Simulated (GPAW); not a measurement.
# HfS2 (P-3m1) in GPAW: settings compared, part 2 of 3

GPAW 26.7.0. The steps go on from the part before.

**3. Optical spectrum by the Bethe-Salpeter equation, PBE+U (atoms moved at random, drawn with an rms of 0.02 Å)**

Input file run.py:

```python
import numpy as np
from ase.dft.bandgap import bandgap
from ase.io import read, write
from gpaw import GPAW, PW
from gpaw.response.bse import BSE

atoms = read('HfS2.xyz')

calc = GPAW(mode=PW(400),
            xc='PBE',
            kpts={'size': (7, 7, 4), 'gamma': True},
            occupations={'name': 'fermi-dirac', 'width': 0.001},
            setups={'Hf': ':d,8.0'},
            nbands=24,
            convergence={'density': 1e-06},
            maxiter=150,
            txt='gpaw.txt')
atoms.calc = calc
energy = atoms.get_potential_energy()
calc.write('gs.gpw')
write('result.traj', atoms)
print(f'Energy: {energy:.6f} eV')
print('Fermi level:', round(calc.get_fermi_level(), 4), 'eV')
print(f'Gap: {bandgap(calc)[0]:.4f} eV, direct: {bandgap(calc, direct=True)[0]:.4f} eV')

dense = calc.fixed_density(kpts={'size': (6, 6, 3), 'gamma': True},
                           nbands=78, convergence={'bands': 72},
                           update_fermi_level=True, txt='dense.txt')
dense.write('dense.gpw', mode='all')
gap = bandgap(dense, direct=True)[0]
print(f'Direct gap on the dense mesh: {gap:.4f} eV')

bse = BSE('dense.gpw',
          ecut=50,
          valence_bands=range(9, 12),
          conduction_bands=range(12, 16),
          nbands=72,
          mode='BSE',
          integrate_gamma='sphere',
          direction=0,
          txt='bse.txt',
          eshift=1)
bse.get_dielectric_function(w_w=np.linspace(0, 13, 261), eta=0.1, filename='bse.csv', write_eig='eig.dat')
_, energies, weights = np.loadtxt('eig.dat', unpack=True)
bright = energies[weights > 1e-3 * weights.max()]
print(f'Lowest exciton {energies.min():.4f} eV, lowest bright one {bright.min():.4f} eV')
```

Input file HfS2.xyz:

```xyz
3
Lattice="3.6396641800 0.0000000000 0.0000000000 -1.8198320900 3.1520416411 0.0000000000 0.0000000000 0.0000000000 6.0555624700" Properties=species:S:1:pos:R:3 pbc="T T T"
Hf     0.0122893261     -0.0068367783     -0.0060434513
S     -0.0043548582      2.0970123273      1.4281256862
S      1.8300540868      1.0551616996      4.6322691226
```

Potentials or basis: GPAW PAW data sets (gpaw-data 1.2.1), pw.

Launch:

```
OMP_NUM_THREADS=1 python run.py
```

gpaw.txt:

```text
__  _  _
 | _ |_)|_||  |
 |__||  | ||/\| - 26.7.0

Input parameters:
  mode=PW(ecut=400.0),
  convergence={'density': 1e-06},
  kpts=MonkhorstPack(size=(7, 7, 4), gamma=True),
  maxiter=150,
  nbands=24,
  occupations=Occupations(name='fermi-dirac', width=0.001),
  setups={'Hf': ':d,8.0'},
  xc=XC(name='PBE')

Diagonalizing LCAO Hamiltonian
Converting LCAO to pw mode

            S

        S

       Hf

Atoms  # Å, Bohr magnetons
|   | symbol |         x |         y |         z |    initial magnetic moments |
|---|--------|-----------|-----------|-----------|-----------------------------|
| 0 |     Hf |  0.012289 | -0.006837 | -0.006043 | ( 0.0000,  0.0000,  0.0000) |
| 1 |      S | -0.004355 |  2.097012 |  1.428126 | ( 0.0000,  0.0000,  0.0000) |
| 2 |      S |  1.830054 |  1.055162 |  4.632269 | ( 0.0000,  0.0000,  0.0000) |

Unit cell  # Å
| periodic |         x |        y |        z |  lengths |     angles |
|----------|-----------|----------|----------|----------|------------|
|      yes |  3.639664 | 0.000000 | 0.000000 | 3.639664 |  90.000000 |
|      yes | -1.819832 | 3.152042 | 0.000000 | 3.639664 |  90.000000 |
|      yes |  0.000000 | 0.000000 | 6.055562 | 6.055562 | 120.000000 |

Number of symmetries: 1
Symmetry operations  # r_c * U_cc + t_c -> r_c
|   | kind |            matrix            |
|---|------|------------------------------|
| 0 |  E   |  1, 0, 0,  0, 1, 0,  0, 0, 1 |

BZ-sampling:
  Number of BZ points: 196
  Number of IBZ points: 99

  Monkhorst-Pack size: [7, 7, 4]
  Monkhorst-Pack shift: [0.0, 0.0, 0.125]

K-points  # in reciprocal-cell coordinates
|     |                                coordinates |     weight |
|-----|--------------------------------------------|------------|
|   0 | (  0.00000000,   0.00000000,   0.00000000) | 0.00510204 |
|   1 | (  0.00000000,   0.00000000,   0.25000000) | 0.01020408 |
|   2 | (  0.00000000,   0.00000000,   0.50000000) | 0.00510204 |
|   3 | (  0.00000000,   0.14285714,  -0.25000000) | 0.01020408 |
|   4 | (  0.00000000,   0.14285714,   0.00000000) | 0.01020408 |
|   5 | (  0.00000000,   0.14285714,   0.25000000) | 0.01020408 |
|   6 | (  0.00000000,   0.14285714,   0.50000000) | 0.01020408 |
|   7 | (  0.00000000,   0.28571429,  -0.25000000) | 0.01020408 |
|   8 | (  0.00000000,   0.28571429,   0.00000000) | 0.01020408 |
|   9 | (  0.00000000,   0.28571429,   0.25000000) | 0.01020408 |
| ... |                                            |            |
|  98 | (  0.42857143,   0.42857143,   0.50000000) | 0.01020408 |

Plane wave coefficients: 1285
Cutoff: 400.0 eV

Spin-components: 1 (collinear spins)
Bands:           24
Projectors:      16
Spin-degeneracy: 2
Datatype:        complex128

Density:
  Valence electrons: 24.0
  Components: 1
  Grid points: [18 18 28]
  Charge: 0.0  # |e|

Potential:
  Grid points: [18 18 28]

species:
  Hf:
    name:    Hafnium
    Z:       72.0
    valence: 12
    core:    60
    charge:  0.0  # [|e|]
    Hubbard: {U: 8.0,  # eV
              l: 2,
              scale: True}
    compensation charges:
      type: gauss
      rc: 0.41  # [Å]
      lmax: 2
    cutoffs:
      filter: 2.36  # [Å]
      core: 4.02  # [Å]
    projectors
    | kind |    occ | energy [eV] | rcut [Å] |
    |------|--------|-------------|----------|
    |   5s |  2.000 |     -66.831 |    1.397 |
    |   6s |  2.000 |      -5.097 |    1.397 |
    |   5p |  6.000 |     -35.599 |    1.307 |
    |   6p |  0.000 |      -1.401 |    1.307 |
    |   5d |  2.000 |      -2.699 |    1.334 |
    |    d |        |      24.513 |    1.334 |

    Using partial waves for Hf as LCAO basis

  S:
    name:    Sulfur
    Z:       16.0
    valence: 6
    core:    10
    charge:  0.0  # [|e|]
    compensation charges:
      type: gauss
      rc: 0.24  # [Å]
      lmax: 2
    cutoffs:
      filter: 1.77  # [Å]
      core: 1.66  # [Å]
    projectors
    | kind |    occ | energy [eV] | rcut [Å] |
    |------|--------|-------------|----------|
    |   3s |  2.000 |     -17.254 |    0.974 |
    |   3p |  4.000 |      -7.008 |    0.979 |
    |    s |        |       9.957 |    0.974 |
    |    p |        |      20.203 |    0.979 |
    |    d |        |       0.000 |    0.900 |

    Using partial waves for S as LCAO basis

Reference energy: -431601.355070  # eV

eigensolver:
  PPCG
  Converge bands: occupied
  niter=2

density mixing:
  MSR1-Mixer
  Pratt-step length: 0.05
  Maximum mixing coefficient: 0.75
  Old densities: 10
  SVD Regularization: 0.005
  Good broyden scale: 1.0
  Trust region scale: 1.0
  Backstep threshold: 4.0
  History deletion threshold: 6.0
  Fourier metric: weight=20.0, sigma=0.015

occupation numbers:
  Fermi-Dirac:
    width: 0.0010  # eV

poisson solver:
  ecut: 3200.0  # eV

xc functional:
  name: PBE with 2 nearest neighbor stencil

convergence criteria:
- Maximum integral of absolute [dens]ity change: 1e-06 electrons / valence electron
- Maximum [total energy] change in last 3 cyles: 0.0005 eV / valence electron
- Maximum integral of absolute [eigenst]ate change: 4e-08 eV^2 / valence electron
maximum number of iterations: 150

SCF iterations
|iter     | |      energy | eigst |  dens |
|---------|-|-------------|-------|-------|
|iter:   1| |  -16.765077 | -0.08 |       |
|iter:   2| |  -16.371759 | -1.79 | -0.90 |
|iter:   3| |  -15.056432 | -0.97 | -0.95 |
|iter:   4| |  -15.109432 | -2.30 | -1.52 |
|iter:   5| |  -15.121445 | -2.96 | -1.76 |
|iter:   6| |  -15.142754 | -3.41 | -2.04 |
|iter:   7| |  -15.145584 | -3.89 | -2.76 |
|iter:   8| |  -15.145961c| -5.02 | -3.31 |
|iter:   9| |  -15.146027c| -5.53 | -3.67 |
|iter:  10| |  -15.146031c| -6.49 | -4.15 |
|iter:  11| |  -15.146031c| -7.77c| -4.67 |
|iter:  12| |  -15.146031c| -7.66c| -5.17 |
|iter:  13| |  -15.146031c| -8.33c| -5.73 |
|iter:  14| |  -15.146031c| -8.94c| -6.04c|

Converged in 14 steps
Energy contributions relative to reference atoms: (reference = -431601.355070)

Energy contributions:
  Kinetic:          24.550956
  Coulomb:         -26.317192
  Zero:             -0.206554
  External:          0.000000
  Xc:              -13.173241
  Entropy:          -0.000000
  Spinorbit:         0.000000
  ----------------------------
  Free energy:     -15.146031
  Extrapolated:    -15.146031

dipole moment: (-19.806416, 11.447642, 22.025214)  # |e|*Ang

Fermi level: 6.613
Eigenvalues  # (at kpt = [0.000, 0.000, 0.000])
| band index |      eig [eV] | occ [0-2] |
|------------|---------------|-----------|
|          0 |       -58.764 |     2.000 |
|        ... |               |           |
|          4 |        -8.012 |     2.000 |
|          5 |        -6.229 |     2.000 |
|          6 |         0.734 |     2.000 |
|          7 |         2.657 |     2.000 |
|          8 |         2.689 |     2.000 |
|          9 |         5.023 |     2.000 |
[... 8 lines left out ...]
|         18 |        11.397 |     0.000 |
|         19 |        14.386 |     0.000 |
|        ... |               |           |
|         23 |        19.182 |     0.000 |

Gap: 2.644 eV
Transition (v -> c):
  (s=0, k=4, n=11, [0.00, 0.14, 0.00]) -> (s=0, k=14, n=12, [0.00, 0.43, 0.50])
Direct/indirect transitions are different
Direct gap: 3.438 eV
Transition at: (s=0, k=55, n=11, [0.29, 0.00, -0.25])
# Writing to gs.gpw (mode='')
```

Hardware: 1 thread of Arm Neoverse V1, shared host.

Results:

* Free energy: -15.1460 eV
* Band gap on the k mesh, mean-field level: 2.64 eV, indirect (least direct gap 3.44 eV)
* Exciton binding energy: 0.49 eV

Lowest exciton energies (eV): 3.95, 3.95, 4.03, 4.03, 4.04, 4.06, 4.19, 4.19

Caveat: the band lists can cut through equal levels, which moves peak heights; on so coarse a mesh excitons come out too strongly bound; on this mesh the treatment of q = 0 moves the result by about a tenth of an eV; the long-wavelength limit can be off by several per cent where d states take part; response on these states lacks terms of the Hamiltonian; the static dielectric constant lacks the antiresonant part and is too small; spectra need much finer meshes, so this one isn't converged; spin-orbit coupling is left out, which moves the levels of the heavy elements; an odd mesh through Γ misses points on the zone boundary, where band edges often lie.

(Part 2 of 3 ends here.)
